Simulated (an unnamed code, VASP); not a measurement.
## InP in VASP and in the unnamed code

```
In P
1.0
     0.00000    2.85724    2.93050
     3.00376    0.00000    2.93050
     3.00376    2.85724    0.00000
In P
1 1
Cartesian
  0.0000 0.0000 0.0000
  4.5056 4.2859 4.3957
```

Change from the starting cell: strain +0.0250 x Voigt [1, -1, 0, 0, 0, 0], atoms carried along.

Alike in both runs: task single point; functional PBE; k mesh 8 × 8 × 8; occupations gaussian, width 0.05 eV; no spin polarisation.

|  | VASP | unnamed code |
| --- | --- | --- |
| version | VASP 6.6.1 | unnamed code |
| potentials or method | VASP PAW PBE potentials, release 64 (In_d, P) | scalar-relativistic, plane waves, PAW |
| plane-wave cutoff (eV) | 520 | 420 |
| valence electrons in the cell | 18 | 18 |

```csv
,VASP,unnamed code,unnamed code less VASP
gap on the k mesh at the Fermi level (eV),0.59,0.60,+0.003
least direct gap on the mesh (eV),0.59,0.60,+0.003
pressure (GPa),3.3,3.3,+0.06
largest component of the traceless stress (GPa),1.05,1.05,-0.002
```

The functional is the same, so the differences come from potentials, cutoffs and numerics.

Caveats: spin-orbit coupling is left out, which moves the levels of the heavy elements.
